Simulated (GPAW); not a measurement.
Crystal: BeSe.

```xyz
2
Lattice="0.0000 2.5350 2.5350 2.5350 0.0000 2.5350 2.5350 2.5350 0.0000" Properties=species:S:1:pos:R:3 pbc="T T T"
Se    3.8025    3.8025    3.8025
Be    0.0000    0.0000    0.0000
```

Base run:

```yaml
Program: GPAW 26.7.0
Functional: AM05
Potentials_or_basis: PAW data sets generated in the run's folder for this functional
Cutoff: 650 eV
Basis: pw
k_mesh: 7 × 7 × 7
Occupations: fermi-dirac, width 0.001 eV
Spin: no spin polarisation
```

Its results: band gap on the k mesh 2.59 eV, indirect (least direct gap 4.64 eV); electronic dielectric tensor (diagonal) 5.66.

**Question.** The run is repeated on the same cell with these changes: functional from AM05 to PBEsol. What comes out?

**Answer.** Band gap on the k mesh 2.53 eV, indirect (least direct gap 4.56 eV); electronic dielectric tensor (diagonal) 5.73.

Caveats: the long-wavelength limit can be off by a per cent or two; an odd mesh through Γ misses points on the zone boundary, where band edges often lie.

Two timed runs behind this (inputs of 2 atoms) needed 1.7 min of wall time each, on one thread of AMD EPYC 9B45 (Zen 5). The hosts were shared with other jobs.
